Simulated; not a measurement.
PbO (Litharge):

```xyz
4
Lattice="3.9900 0.0000 0.0000 0.0000 3.9900 0.0000 0.0000 0.0000 5.0100" Properties=species:S:1:pos:R:3 pbc="T T T"
Pb    1.9950    0.0000    3.8076
Pb    0.0000    1.9950    1.2024
O     1.9950    1.9950    0.0000
O     0.0000    0.0000    0.0000
```

Base run:

| Property | Result |
| --- | --- |
| Program | unnamed code |
| Functional | PBE |
| Potentials or basis | built-in PAW |
| Cutoff | 420 eV (not typed: the program's choice for these potentials) |
| k mesh | 5 × 5 × 5 |
| Occupations | fermi-dirac, width 0.05 eV |
| Spin | spin-orbit coupling, no magnetisation |

Its results: pressure 2.8 GPa; largest force 0.026 eV/Å.

Q: The run is repeated on the same cell with these changes: functional from PBE to PBEsol. What comes out?

A: Pressure -1.1 GPa; largest force 0.295 eV/Å.

PBEsol binds more tightly than PBE, so the same cell stands under less pressure.

Caveats: the PAW data sets come from PBE, with cores solved anew for the run's functional, which leaves a small shift of forces and pressure (some runs).

Timing: of two timed runs behind this (inputs of 4 atoms), the shorter needed 81 s of wall time and the longer 93 s, on 2 threads of Intel Xeon at 2.5 GHz (Skylake/Cascade Lake). The hosts were shared, and the program was a development build.
